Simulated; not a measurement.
A 9-atom cell of Rb2PdBr6 started from a crystallographic database, relaxed with r2SCAN. Space group Fm-3m (No. 225), cubic; a = 10.485 Å in the conventional setting, 32.02 Å³ an atom. Rb has 12 Br at 3.71 Å; Pd has 6 Br at 2.49 Å; Br has 1 Pd at 2.49 Å and 4 Rb at 3.71 Å.

The questions ask for values computed with an electronic-structure code on this geometry. Calculated for a static, non-magnetic cell.

Given (4×4×4 mesh): The PBE gap is indirect, 0.53 eV (Γ to X), below the direct gap of 0.56 eV at X.

Q: Estimate the gap with PBE+SOC on 4×4×4.

A: The PBE+SOC gap is indirect, 0.46 eV (Γ to X), below the direct gap of 0.56 eV at X. The gap differs by -0.07 eV from PBE's.

Q: What does r2SCAN give for the gap (4×4×4 mesh)?

A: With r2SCAN the valence top lies at Γ and the conduction bottom at X, 0.71 eV higher; the smallest vertical gap, at X, is 0.73 eV. The gap differs by +0.18 eV from PBE's.

Q: How does the gap change from PBE to HSE06 (4×4×4)?

A: The HSE06 gap is indirect, 1.43 eV (Γ to X), below the direct gap of 1.45 eV at X. The gap differs by +0.90 eV from PBE's.

Q: Estimate the gap with PBE0 on 4×4×4.

A: The PBE0 gap is indirect, 2.12 eV (Γ to X), below the direct gap of 2.15 eV at X. The gap differs by +1.59 eV from PBE's.

Only the levels marked +SOC include spin-orbit coupling.

Run times: 7 timed runs behind this (inputs of 9 atoms) took 9.9 to 82 s of wall time each (median 17 s), on 2 threads of AMD EPYC 7R13 (Zen 3), plus one NVIDIA H100 GPU for 3 of the runs. Of these: r2SCAN single point, 9.9 s on 2 threads; PBE0 single point, 82 s on one NVIDIA H100 GPU, with 2 threads. This isn't a like-for-like benchmark. The hosts were shared, and the program was a development build.
